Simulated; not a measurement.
# NbB2: relaxation of cell and atoms with r2SCAN

NbB2:

```
Nb B
1.0
     3.08600    0.00000    0.00000
    -1.54300    2.67255    0.00000
     0.00000    0.00000    3.30600
Nb B
1 2
Direct
  0.00000 0.00000 0.00000
  0.66667 0.33333 0.50000
  0.33333 0.66667 0.50000
```

```json
{
  "Program": "unnamed code",
  "Task": "relaxation of cell and atoms",
  "Functional": "r2SCAN",
  "Potentials or basis": "built-in PAW",
  "Cutoff": "500 eV (not typed: the program's choice for these potentials)",
  "k mesh": "10 × 10 × 8",
  "Occupations": "fermi-dirac, width 0.05 eV",
  "Spin": "no spin polarisation",
  "Target pressure": "30 GPa",
  "Target pressure (GPa)": "30"
}
```

* Relaxed volume: 8.47 Å³/atom
* Relaxed cell: a = 3.022 Å, b = 3.022 Å, c = 3.214 Å, α = 90.00°, β = 90.00°, γ = 120.00°
* Space group after relaxing (to 0.05 Å): P6/mmm (No. 191)
* Energy change on relaxing (the enthalpy is what falls): +63.8 meV/atom
* Ionic steps: 6
* Pressure after relaxing: 30.0 GPa
* Band gap on the k mesh: none (metal or under the smearing width)

Step by step:
```tsv
step	energy change (eV)	largest force (eV/Å)	volume (Å³)
1	0.0000	0.0000	27.27
2	0.3450	0.0000	24.76
3	0.1777	0.0000	25.50
4	0.1899	0.0000	25.43
5	0.1908	0.0000	25.42
6	0.1915	0.0000	25.42
```

Final structure:
```cif
data_structure
_symmetry_space_group_name_H-M 'P 1'
_symmetry_Int_Tables_number 1
_cell_length_a 3.0221
_cell_length_b 3.0221
_cell_length_c 3.2142
_cell_angle_alpha 90.000
_cell_angle_beta 90.000
_cell_angle_gamma 120.000
_cell_volume 25.42
loop_
_atom_site_label
_atom_site_type_symbol
_atom_site_fract_x
_atom_site_fract_y
_atom_site_fract_z
_atom_site_occupancy
Nb1 Nb 0.00000 0.00000 0.00000 1
B1 B 0.66667 0.33333 0.50000 1
B2 B 0.33333 0.66667 0.50000 1
```

Levels at points of the mesh, in eV from the Fermi level:
| k point | band 7 | band 8 | band 9 | band 10 | band 11 | band 12 |
| --- | --- | --- | --- | --- | --- | --- |
| (0.00, 0.00, 0.00) | -4.94 | -4.85 | -3.43 | 1.54 | 1.54 | 3.75 |
| (0.00, 0.00, -0.50) | -2.26 | -2.26 | -2.08 | -2.08 | -1.33 | -1.33 |
| (0.00, -0.50, 0.00) | -5.92 | -5.10 | -4.74 | 0.43 | 1.88 | 3.01 |
| (0.00, -0.50, -0.50) | -7.12 | -6.62 | -3.67 | 2.69 | 3.46 | 3.96 |

Run time: 11 s on 2 threads of Arm Neoverse V2, with other jobs on the host, peak memory 0.39 GiB.

Caveat: the plane-wave basis is chosen anew once the cell has moved, so the energies of steps on either side of that aren't comparable; the PAW data sets come from PBE, with cores solved anew for the run's functional, which leaves a small shift of forces and pressure.
